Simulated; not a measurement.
Two structures of KBr were relaxed with r2SCAN, without spin polarisation or spin-orbit coupling; one or both may be hypothetical.

- Fm-3m: space group Fm-3m (No. 225), cubic; a = 6.605 Å in the conventional setting, 36.02 Å³ an atom. Around K lie 6 Br at 3.30 Å; around Br lie 6 K at 3.30 Å.
- Pm-3m: space group Pm-3m (No. 221), cubic; conventional cell a = 3.976 Å, 31.42 Å³ an atom. K has 8 Br at 3.44 Å; Br has 8 K at 3.44 Å.

The second lies 52 meV an atom above the first.

Which of the two does pressure favour?
The denser one, Pm-3m: its volume is smaller by 36.02 − 31.42 = 4.60 Å³ an atom (12.8 %), so its enthalpy H = E + PV rises more slowly.

Estimate the pressure at which their enthalpies meet, taking both as rigid.
P ≈ ΔE/ΔV = 52 meV/4.60 Å³ = 11.3 meV/Å³, and 1 meV/Å³ is 0.16022 GPa: P ≈ 1.8 GPa. It is an estimate: the open phase usually compresses more, which shrinks ΔV and raises the pressure, and barriers, vibrations and other phases are left out.

What does the energy difference amount to in temperature?
ΔE/k_B = 52/0.08617 = 603 K, or 2.0 times k_B T at 300 K (a scale, not a transition temperature); as a molar quantity, 5.0 kJ per mole of atoms.

Time and hardware: 10 timed runs behind this (inputs of 2 atoms) took 1 to 7.1 s of wall time each (median 2.4 s), on 2 threads of Arm Neoverse V1 or Arm Neoverse V2. Among them: r2SCAN single point (2 runs), 1.8 to 2.2 s each; r2SCAN relaxation (2 runs), 6 to 6.2 s each. This isn't a like-for-like benchmark. The hosts were shared, so the times are rough. The program was a development build.
